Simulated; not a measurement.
## BiF₃ (Fm-3m)

Computed with DFT PBE+D3(BJ), scalar-relativistic, plane waves, PAW.

Settings: cutoff 420 eV, Γ-centred mesh 8×8×8 on the computed 4-atom cell, Gaussian smearing of 0.02 eV; no spin polarisation.

The structure is relaxed at this level of theory with its symmetry kept.

It takes space group Fm-3m (No. 225, cubic). Conventional cell: a = 5.751 Å, b = 5.751 Å, c = 5.751 Å, α = 90.00°, β = 90.00°, γ = 90.00°. Bi (site symmetry m-3m) has 8 F at 2.49 Å as nearest neighbours. F (site symmetry m-3m) has 8 F at 2.49 Å as nearest neighbours. Around F (site symmetry -43m) lie 4 Bi at 2.49 Å and 4 F at 2.49 Å.

```json
{
  "Volume per atom": "11.89 Å³",
  "Kohn–Sham band gap": "4.06 eV, indirect from W to (0.000, 0.289, 0.289)",
  "Löwdin character of the top 1 eV of the valence band": "F 2p 96 %",
  "Löwdin character of the lowest 1 eV of the conduction band": "Bi 6p 73 %, F 2p 15 %, F 2s 8 %",
  "Electron masses at the edge by Cartesian direction of the standard setting (m_e; degenerate bands sorted by energy; no spin-orbit coupling)": "x: 0.36; y: 0.71; z: 0.71",
  "Hole masses at the edge by Cartesian direction of the standard setting (m_e; degenerate bands sorted by energy; no spin-orbit coupling)": "x: 1.5; y: 3.6; z: 1.5",
  "Bulk modulus": "133 GPa",
  "Its pressure derivative": "4.7",
  "Electronic dielectric constant xx, yy, zz of the standard setting (independent particles)": "4.9, 4.9, 4.9",
  "Bader charges (e)": "Bi (1 in the cell) 2.23, F (1 in the cell) -0.76, F (2 in the cell) -0.74"
}
```

Spin-orbit coupling is left out, which matters for the bands of heavy elements.

Cost: 12 runs of about 1.2 core-minutes in all, on Arm Neoverse V2 (shared hosts).